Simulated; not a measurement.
# Bi (P2/m): a series of runs

Runs on Bi. Level: PBEsol. Tasks: relaxation of cell and atoms.

Everything below comes from runs of the program. Logs are shortened: lines on timing, memory, paths and dates and some standing lists are left out, and cuts for length are marked.

**1. Starting point**

The structure is monoclinic, space group P2/m (No. 10). The conventional cell has a = 3.238 Å, b = 3.222 Å, c = 6.444 Å, α = 90.00°, β = 90.72°, γ = 90.00°. Bi (site symmetry m) is surrounded by 6 Bi at 3.22 to 3.24 Å.

This isn't the form of Bi at room conditions, which is rhombohedral.

**2. Relaxation of cell and atoms, PBEsol, target pressure 5 GPa, at which the enthalpy is minimised**

input.yaml reads:

```yaml
crystal:
  lattice:
    - [3.238376246, 0.0, 0.0]
    - [0.0, 3.22164332, 0.0]
    - [-0.0804548793, 0.0, 6.4438887882]
  atoms:
    - { symbol: Bi, position: [0.54424725, 0.0, 0.74957789] }
    - { symbol: Bi, position: [0.45575275, 0.0, 0.25042211] }
hamiltonian:
  xc: pbesol
  pseudopotentials: { kind: paw }
kpoints:
  mp_grid: { grid: [8, 8, 4] }
scf:
  occupations: { method: fermi_dirac, width: 0.05 }
output:
  forces: true
  stress: true
  eigenvalues: true
relax:
  f_tol: 0.01
  max_steps: 40
  cell: { stress_tol: 0.05, p_target: 5.0 }
```

Potentials or basis: built-in PAW.

The run is started by

```console
$ dft run input.yaml --threads 2 --pin off --max-ram 5632MiB --backend cpu --events-out ev --progress --plain --runs-dir out
```

Output:

```text
Warning: RAYON_NUM_THREADS=2 ignored (pool sized by the plan → 2); use --threads N
Engine: dft, aarch64-unknown-linux-gnu
Pseudopotentials: kind: paw
Pseudopotential: Bi, paw, valence charge 15, recommended cutoff 420 eV (normal), Bi.paw
Functional definition: PBEsol
  exchange = pbesol_x
  correlation = pbesol_c
Crystal: 2 atoms, lattice volume = 67.228 Å³
Basis set: ecut = 420 eV, 1307 PW (Γ), exchange–correlation on 48×48×90 points (8 copies of the dense FFT grid, shifted against one another)
Bands: 19, of which v1, the nominal top of the filled ones, is band 15 counted from 1 (14 counted from 0)
Symmetry: 4 space group operations
Space group: P2/m (ITA 10), of the structure as read, at distance tolerance 4.1e-5 Å
k-points: 90 of 256
Non-local potential: Bi, projectors of the file, l = 0: 2, l = 1: 2, l = 2: 2, l = 3: 2
PAW form: soft (Blöchl's): semilocal exchange-correlation on the pseudo side does not see the compensation charge
PAW frozen core: Bi, regenerated for the run's functional, and the local potential with it (the file was generated under x = pbe(κ = 0.804, μ = 0.2195149727645171), c = pbe(β = 0.06672455060314922))
PAW one-centre angular grid: Bi, 590 points (default); XC on 64 Gauss nodes
Initial density: superposition of atomic densities (neutral atoms: chi_scale 0, normalization atom), corrected by the library's trained network
Initial wavefunctions: pseudopotential atomic-orbital guess
Functional: x = pbesol(κ = 0.804, μ = 0.12345679012345678), c = pbesol(β = 0.046)
SCF iter   1: F=—  HF=-24483.933527 eV  |F-HF|=—  |Δ(HF+E_count)|=         —  Δρ=1.75e-3  dr2=2.46e-3  ethr=1.77e-3  ⟨swp⟩=6.1  Hψ=8167  notcnv=0
preconditioner: auto → Kerker (q_TF=auto, 2.385 Å⁻¹)  [metal: Δε(μ)=0.011 eV  Ē_g=20.466 eV  σ=0.050 eV  W_gap=0.06  n_scr=16 (ndim 8)  ℏωp=24.8 eV  f_vac=0.000  D(μ)=1.84/eV (n_scr^D=16)]
SCF iter   2: F=—  HF=-24483.932084 eV  |F-HF|=—  |Δ(HF+E_count)|=   1.44e-3  Δρ=1.13e-3  dr2=1.21e-3  ethr=8.21e-6  ⟨swp⟩=2.7  Hψ=3935  notcnv=0  defer=1
SCF iter   3: F=—  HF=-24483.931815 eV  |F-HF|=—  |Δ(HF+E_count)|=   2.69e-4  Δρ=4.67e-4  dr2=1.10e-4  ethr=4.03e-6  ⟨swp⟩=2.0  Hψ=3049  notcnv=0  defer=1
SCF iter   4: F=—  HF=-24483.931852 eV  |F-HF|=—  |Δ(HF+E_count)|=   3.68e-5  Δρ=4.84e-4  dr2=1.45e-4  ethr=3.65e-7  ⟨swp⟩=2.0  Hψ=3052  notcnv=0  defer=1
SCF iter   5: F=—  HF=-24483.931782 eV  |F-HF|=—  |Δ(HF+E_count)|=   6.96e-5  Δρ=8.95e-5  dr2=5.22e-6  ethr=3.65e-7  ⟨swp⟩=2.0  Hψ=3049  notcnv=0  defer=1
SCF iter   6: F=—  HF=-24483.931773 eV  |F-HF|=—  |Δ(HF+E_count)|=   9.93e-6  Δρ=1.73e-5  dr2=1.59e-7  ethr=1.74e-8  ⟨swp⟩=2.0  Hψ=3042  notcnv=0  defer=1
SCF iter   7: F=-24483.931773 eV  HF=-24483.931773 eV  |F-HF|=4.07e-10  |Δ(HF+E_count)|=   4.04e-8  Δρ=1.43e-6  dr2=1.76e-9  ethr=3.33e-10  ⟨swp⟩=7.1  Hψ=8993  notcnv=0
SCF 1 converged in 7 iterations: F = -24483.931773 eV  dr2 = 1.76e-9
relax step   1: F+E_penalty+E_count = -24483.93177251 eV  Δ(F+E_penalty+E_count) = +0.000e0 eV  max|allowed force component| = 1.230e-2 eV/Å  Δτ_max = 0.0000 Å  P = -0.454 GPa  Ω = 67.228 Å³  (7 SCF iters, dr2 threshold 1.00e-7 eV, accepted)
Crystal: 2 atoms, lattice volume = 58.779 Å³
Basis set: ecut = 420 eV, 1173 PW (Γ), exchange–correlation on 48×48×90 points (8 copies of the dense FFT grid, shifted against one another)
Initial density: handed on by an earlier stage of this run
Initial wavefunctions: those handed on with the density
iter 1 solved again at ethr=1.45e-5 eV; its pass at ethr=3.10e-3 eV (dr2=4.34e-3 eV) is discarded
SCF iter   1: F=—  HF=-24483.742083 eV  |F-HF|=—  |Δ(HF+E_count)|=         —  Δρ=2.52e-3  dr2=4.07e-3  ethr=1.45e-5  ⟨swp⟩=3.0  Hψ=12612  notcnv=0
preconditioner: auto → Kerker (q_TF=auto, 2.439 Å⁻¹)  [metal: Δε(μ)=0.005 eV  Ē_g=21.044 eV  σ=0.050 eV  W_gap=0.02  n_scr=16 (ndim 8)  ℏωp=26.5 eV  f_vac=0.000  D(μ)=1.58/eV (n_scr^D=8)]
SCF iter   2: F=—  HF=-24483.741501 eV  |F-HF|=—  |Δ(HF+E_count)|=   5.82e-4  Δρ=1.68e-3  dr2=1.99e-3  ethr=1.36e-5  ⟨swp⟩=1.0  Hψ=1710  notcnv=0
SCF iter   3: F=—  HF=-24483.741156 eV  |F-HF|=—  |Δ(HF+E_count)|=   3.45e-4  Δρ=3.33e-4  dr2=1.07e-4  ethr=6.65e-6  ⟨swp⟩=1.0  Hψ=1710  notcnv=0
SCF iter   4: F=—  HF=-24483.741138 eV  |F-HF|=—  |Δ(HF+E_count)|=   1.85e-5  Δρ=9.30e-5  dr2=4.64e-6  ethr=3.55e-7  ⟨swp⟩=2.5  Hψ=2979  notcnv=0
SCF iter   5: F=—  HF=-24483.741138 eV  |F-HF|=—  |Δ(HF+E_count)|=   6.87e-7  Δρ=3.29e-5  dr2=4.99e-7  ethr=1.55e-8  ⟨swp⟩=2.5  Hψ=2283  notcnv=0
SCF iter   6: F=-24483.741138 eV  HF=-24483.741138 eV  |F-HF|=6.76e-9  |Δ(HF+E_count)|=   2.10e-7  Δρ=4.94e-6  dr2=1.00e-8  ethr=6.67e-10  ⟨swp⟩=6.2  Hψ=8514  notcnv=0
[... 90 lines left out ...]
iter 1 solved again at ethr=4.90e-8 eV; its pass at ethr=3.10e-3 eV (dr2=1.47e-5 eV) is discarded
SCF iter   1: F=—  HF=-24483.880026 eV  |F-HF|=—  |Δ(HF+E_count)|=         —  Δρ=1.54e-4  dr2=1.29e-5  ethr=4.90e-8  ⟨swp⟩=3.2  Hψ=10212  notcnv=0
preconditioner: auto → Kerker (q_TF=auto, 2.433 Å⁻¹)  [metal: Δε(μ)=0.071 eV  Ē_g=20.845 eV  σ=0.050 eV  W_gap=0.32  n_scr=16 (ndim 8)  ℏωp=26.3 eV  f_vac=0.000  D(μ)=0.82/eV (n_scr^D=2)]
SCF iter   2: F=—  HF=-24483.880031 eV  |F-HF|=—  |Δ(HF+E_count)|=   5.68e-6  Δρ=9.74e-5  dr2=5.33e-6  ethr=4.29e-8  ⟨swp⟩=1.0  Hψ=1714  notcnv=0
SCF iter   3: F=—  HF=-24483.880022 eV  |F-HF|=—  |Δ(HF+E_count)|=   9.36e-6  Δρ=1.32e-5  dr2=1.58e-7  ethr=1.78e-8  ⟨swp⟩=1.0  Hψ=1754  notcnv=0
SCF iter   4: F=—  HF=-24483.880022 eV  |F-HF|=—  |Δ(HF+E_count)|=   5.37e-8  Δρ=5.35e-6  dr2=2.48e-8  ethr=5.27e-10  ⟨swp⟩=2.3  Hψ=2414  notcnv=0
SCF iter   5: F=-24483.880022 eV  HF=-24483.880022 eV  |F-HF|=6.18e-11  |Δ(HF+E_count)|=   1.67e-9  Δρ=1.49e-6  dr2=1.20e-9  ethr=2.27e-11  ⟨swp⟩=6.4  Hψ=8309  notcnv=0
SCF 11 converged in 5 iterations: F = -24483.880022 eV  dr2 = 1.20e-9
relax step  11: F+E_penalty+E_count = -24483.88002180 eV  Δ(F+E_penalty+E_count) = +1.600e-4 eV  max|allowed force component| = 2.274e-3 eV/Å  Δτ_max = 0.0066 Å  P = +4.988 GPa  Ω = 59.706 Å³  energy of the carried Pulay correction = +1.305e-3 eV  (5 SCF iters, dr2 threshold 6.81e-9 eV, accepted)
Basis set: ecut = 420 eV, 1175 PW (Γ), exchange–correlation on 48×48×80 points (8 copies of the dense FFT grid, shifted against one another)
Initial wavefunctions: pseudopotential atomic-orbital guess (no wavefunctions were taken with the density)
iter 1 solved again at ethr=1.33e-7 eV; its pass at ethr=3.10e-3 eV (dr2=4.00e-5 eV) is discarded
SCF iter   1: F=—  HF=-24483.878839 eV  |F-HF|=—  |Δ(HF+E_count)|=         —  Δρ=1.37e-4  dr2=2.27e-6  ethr=1.33e-7  ⟨swp⟩=3.7  Hψ=13242  notcnv=0
preconditioner: auto → Kerker (q_TF=auto, 2.433 Å⁻¹)  [metal: Δε(μ)=0.071 eV  Ē_g=20.846 eV  σ=0.050 eV  W_gap=0.32  n_scr=16 (ndim 8)  ℏωp=26.3 eV  f_vac=0.000  D(μ)=0.82/eV (n_scr^D=2)]
SCF iter   2: F=—  HF=-24483.878832 eV  |F-HF|=—  |Δ(HF+E_count)|=   7.88e-6  Δρ=7.14e-5  dr2=5.58e-7  ethr=7.58e-9  ⟨swp⟩=2.7  Hψ=3088  notcnv=0
SCF iter   3: F=—  HF=-24483.878832 eV  |F-HF|=—  |Δ(HF+E_count)|=   2.29e-7  Δρ=7.58e-6  dr2=8.43e-9  ethr=1.86e-9  ⟨swp⟩=3.0  Hψ=3224  notcnv=0
SCF iter   4: F=—  HF=-24483.878832 eV  |F-HF|=—  |Δ(HF+E_count)|=   3.05e-9  Δρ=5.11e-7  dr2=1.59e-10  ethr=2.81e-11  ⟨swp⟩=2.0  Hψ=2187  notcnv=0
SCF iter   5: F=-24483.878832 eV  HF=-24483.878832 eV  |F-HF|=3.64e-12  |Δ(HF+E_count)|=  1.71e-10  Δρ=1.23e-7  dr2=9.11e-12  ethr=1.00e-12  ⟨swp⟩=7.7  Hψ=10294  notcnv=0
SCF 12 converged in 5 iterations: F = -24483.878832 eV  dr2 = 9.11e-12
relax step  12: F+E_penalty+E_count = -24483.87883180 eV  Δ(F+E_penalty+E_count) = +1.190e-3 eV  max|allowed force component| = 2.195e-3 eV/Å  Δτ_max = 0.0000 Å  P = +4.984 GPa  Ω = 59.706 Å³  stress off target by 3.97e-2 GPa  SCF on the basis re-selected at this cell (its energy is not comparable with the rows above)  (5 SCF iters)
basis re-selected at this cell: Δ(F+E_penalty+E_count) = +1.190e-3 eV, ΔP = -0.004 GPa vs the last step (what re-selecting the basis moved, of the pressure what is left beyond the Pulay correction that the steps carried, after the strain that the cell walked since its last selection, with what the two solves' SCF thresholds leave and, on support functions, any second-order correction that the steps lacked; it is no measure of the basis error at this ecutwfc). The dense FFT grid was sized anew with the basis: this SCF ran on 24×24×40 points, the steps before it on 24×24×45, so part of this shift can come from that change (see relax.cell in the input reference). This SCF's stress stands 3.97e-2 GPa from its target on what of the cell is left free (relax.cell.stress_tol is 5.00e-2 GPa) and its largest allowed force component is 2.20e-3 eV/Å (relax.f_tol is 1.00e-2 eV/Å): within both
SCF converged after 5 iterations
Free energy (F): -24483.878832 eV
Harris-Foulkes:  -24483.878832 eV  (|F-HF|=3.64e-12)
Internal energy: -24483.871981 eV  (E = F + TS)
E sigma→0 (E₀):  -24483.875407 eV
Entropy (-TS):   -0.006850 eV (-3.425 meV/atom)
Fermi energy:    12.340755 eV
--- Per-component energies (eV) ---
  E_band       = -149.940238
  E_kinetic    = 608.056773
  E_local      = -2803.527985  (includes V_loc(G=0)·N_el)
  E_nonlocal   = 1123.598275
  E_hartree    = 893.213786
  E_xc         = -302.215642
  E_vxc        = -290.489290  (∫ρ·V_xc dr)
  E_paw        = -21018.783576  (= ΣΔE_a)
  E_vpaw       = -574.004668  (= ΣTr[D̂ρ^β])
  E_aug_tail   = -0.000923  (compensation charges beyond the density's cutoff)
  E_ewald      = -2984.392196
  E_core_change = 0.179504  (= ΣΔE_core)
  E_smearing   = -0.006850  (= −TS)
  E_closure    = 0.000000  (closes the sum)
  Σ components = -24483.878832   (vs F -24483.878832, Δ=0.00e0)
--- Forces (eV/Å), atoms counted from 1 ---
  atom   1  Bi     0.00219542    -0.00000000    -0.00067976
  atom   2  Bi    -0.00219542     0.00000000     0.00067976
  max |Σ_I F_I| component: 1.08e-19 eV/Å
--- Stress (GPa, compression-positive) ---
        4.960710       0.000000      -0.001980
        0.000000       5.019743      -0.000000
       -0.001980      -0.000000       4.971143
  P = ⅓ Tr σ = 4.9839 GPa (49.839 kbar)
--- Band table (eV; the first three rows and the last of 90) ---
  k-point 0: bands = ["-10.9302", "-10.8982", "-10.7723", "-10.6966", "-10.6804", "-10.6109", "-10.5233", "-10.5072", "-10.5042", "-10.4965", "-1.8118", "1.1284", "6.5272", "14.4435", "15.1927", "16.9618", "16.9820", "18.1193", "19.1897"]
  k-point 1: bands = ["-10.9145", "-10.8951", "-10.7756", "-10.7269", "-10.6414", "-10.5964", "-10.5283", "-10.5193", "-10.5148", "-10.5065", "-1.5406", "0.3974", "7.8742", "14.3502", "14.7952", "15.4990", "16.5296", "17.4833", "19.1334"]
  k-point 2: bands = ["-10.8939", "-10.8939", "-10.7648", "-10.7648", "-10.5769", "-10.5769", "-10.5613", "-10.5612", "-10.5119", "-10.5119", "-0.7506", "-0.7499", "10.8223", "10.8230", "15.5624", "15.5626", "16.3521", "16.3527", "19.5017"]
  k-point 89: bands = ["-10.7889", "-10.7889", "-10.7575", "-10.7575", "-10.6526", "-10.6526", "-10.4648", "-10.4647", "-10.3747", "-10.3747", "3.5544", "3.5552", "8.6456", "8.6458", "9.3629", "9.3635", "14.9299", "14.9303", "15.6556"]
--- Relaxed structure (11 steps of the walk, 11 accepted, 1 SCFs on fresh bases) ---
  F+E_penalty+E_count = -24483.87883180 eV   max|allowed force component| = 2.195e-3 eV/Å   (the final SCF, on the basis selected at the relaxed cell)
  cell:  # Å, volume = 59.7061 Å³
    - [3.2455948976064155, -4.754172806782376e-18, 0.021410890881080093]
    - [-4.729607649517127e-18, 3.1650727879787257, 7.009411459201374e-17]
    - [-0.03802972128447808, 1.4031944391375442e-16, 5.81194619287718]
  atoms:
    - { symbol: Bi, position: [0.7104676088330764, -1.9294244178439172e-19, 0.7500123171556892] }
    - { symbol: Bi, position: [0.28953239116692364, 1.9294244178439172e-19, 0.24998768284431053] }
```

It took 32 s on 2 threads of Arm Neoverse V2, shared host; peak memory 0.39 GiB.

What came out:

| Item | Value |
| --- | --- |
| Free energy | -24483.8788 eV |
| Relaxed volume | 29.85 Å³/atom |
| Relaxed cell | a = 3.246 Å, b = 3.165 Å, c = 5.812 Å, α = 90.00°, β = 90.00°, γ = 90.00° |
| Space group after relaxing (to 0.05 Å) | Pmma (No. 51) |
| Energy change on relaxing (the enthalpy is what falls) | +26.5 meV/atom |
| Ionic steps | 12 |
| Pressure after relaxing | 5.0 GPa |
| Band gap on the k mesh | none (metal or under the smearing width) |

Forces in eV/Å, atoms in the order of the input:
```
Bi   0.002  0.000 -0.001
Bi  -0.002  0.000  0.001
```

Step by step:
```
step  energy change (eV)  largest force (eV/Å)  volume (Å³)
   1              0.0000                0.0128        67.23
   2              0.1906                0.0682        58.78
   3              0.0553                0.0317        61.89
   4              0.0555                0.0307        61.30
   5              0.0508                0.0356        61.14
   6              0.0457                0.0778        60.16
   7              0.0363                0.0104        60.28
   8              0.0632                0.0148        59.36
   9              0.0531                0.0016        59.66
  10              0.0516                0.0021        59.71
  11              0.0518                0.0024        59.71
  12              0.0529                0.0023        59.71
```

Final structure:
```cif
data_structure
_symmetry_space_group_name_H-M 'P 1'
_symmetry_Int_Tables_number 1
_cell_length_a 3.2457
_cell_length_b 3.1651
_cell_length_c 5.8121
_cell_angle_alpha 90.000
_cell_angle_beta 89.997
_cell_angle_gamma 90.000
_cell_volume 59.71
loop_
_atom_site_label
_atom_site_type_symbol
_atom_site_fract_x
_atom_site_fract_y
_atom_site_fract_z
_atom_site_occupancy
Bi1 Bi 0.71047 0.00000 0.75001 1
Bi2 Bi 0.28953 0.00000 0.24999 1
```

Caveat: the plane-wave basis is chosen anew once the cell has moved, so the energies of steps on either side of that aren't comparable; spin-orbit coupling is left out, which moves the levels of the heavy elements; the PAW data sets come from PBE, with cores solved anew for the run's functional, which leaves a small shift of forces and pressure.

**3. Relaxation of cell and atoms, PBEsol, target pressure 10 GPa, at which the enthalpy is minimised**

Edit input.yaml of step 2 so:

```diff
@@ -19,2 +19,6 @@
   eigenvalues: true
+  write_density: true
+  write_potential: true
+  elf: true
+  volumetric_format: npy
 relax:
@@ -22,2 +26,2 @@
   max_steps: 40
-  cell: { stress_tol: 0.05, p_target: 5.0 }
+  cell: { stress_tol: 0.05, p_target: 10.0 }
```

Potentials or basis: built-in PAW.

The run is started by

```console
$ dft run input.yaml --threads 2 --pin off --max-ram 5632MiB --backend cpu --events-out ev --progress --plain --runs-dir out
```

Wall time 72 s (2 threads of Arm Neoverse V2, shared host); peak memory 0.39 GiB.

It converged, with:

```
Free energy                                            : -24483.7097 eV
Relaxed volume                                         : 28.03 Å³/atom
Relaxed cell                                           : a = 3.256 Å, b = 3.075 Å, c = 5.599 Å, α = 90.00°, β = 90.00°, γ = 90.00°
Space group after relaxing (to 0.05 Å)                 : P6/mmm (No. 191)
Energy change on relaxing (the enthalpy is what falls) : +111.0 meV/atom
Ionic steps                                            : 19
Pressure after relaxing                                : 10.0 GPa
Band gap on the k mesh                                 : none (metal or under the smearing width)
```

The path:
```csv
step,energy change (eV),largest force (eV/Å),volume (Å³)
1,0.0000,0.0128,67.23
2,0.2214,0.0654,58.31
3,0.2249,0.0720,57.98
4,0.2191,0.0980,57.81
5,0.2122,0.0930,57.63
6,0.2091,0.1009,57.41
7,0.2037,0.1334,57.23
8,0.1946,0.1644,57.08
9,0.1935,0.1159,56.79
10,0.2140,0.0094,56.20
11,0.2118,0.0016,56.22
12,0.2131,0.0013,56.20
13,0.2132,0.0042,56.19
14,0.2135,0.0037,56.18
15,0.2204,0.0080,56.06
16,0.2208,0.0042,56.05
17,0.2192,0.0003,56.08
18,0.2204,0.0003,56.06
19,0.2221,0.0003,56.06
```

Final structure:
```
Bi
1.0
     3.25600    0.00000    0.02193
     0.00000    3.07502    0.00000
    -0.03726    0.00000    5.59863
Bi
2
Direct
  0.75033 0.00000 0.75000
  0.24967 0.00000 0.25000
```

Levels at points of the mesh, in eV from the Fermi level:
| k point | band 13 | band 14 | band 15 | band 16 | band 17 | band 18 |
| --- | --- | --- | --- | --- | --- | --- |
| (0.00, 0.00, 0.00) | -6.18 | 1.37 | 3.21 | 4.97 | 5.08 | 5.82 |
| (0.00, 0.00, -0.50) | -1.38 | -1.38 | 2.79 | 2.79 | 4.53 | 4.53 |
| (0.00, -0.50, 0.00) | -6.42 | -3.96 | -3.35 | 2.39 | 3.69 | 7.62 |
| (0.00, -0.50, -0.50) | -5.24 | -5.24 | 1.12 | 1.12 | 5.25 | 5.25 |
| (-0.50, 0.00, 0.00) | -4.40 | -4.40 | -2.08 | -2.07 | 6.51 | 6.52 |
| (-0.50, 0.00, -0.50) | -6.20 | -6.20 | 1.52 | 1.53 | 5.97 | 5.97 |
| (-0.50, -0.50, 0.00) | -3.49 | -3.48 | -2.06 | -2.06 | 0.30 | 0.32 |
| (-0.50, -0.50, -0.50) | -3.97 | -3.97 | -3.41 | -3.41 | 2.36 | 2.36 |

Caveat: the volume moved by over 15 %; the plane-wave basis is chosen anew once the cell has moved, so the energies of steps on either side of that aren't comparable; spin-orbit coupling is left out, which moves the levels of the heavy elements; the PAW data sets come from PBE, with cores solved anew for the run's functional, which leaves a small shift of forces and pressure.

(Continued in part 2 of 2.)
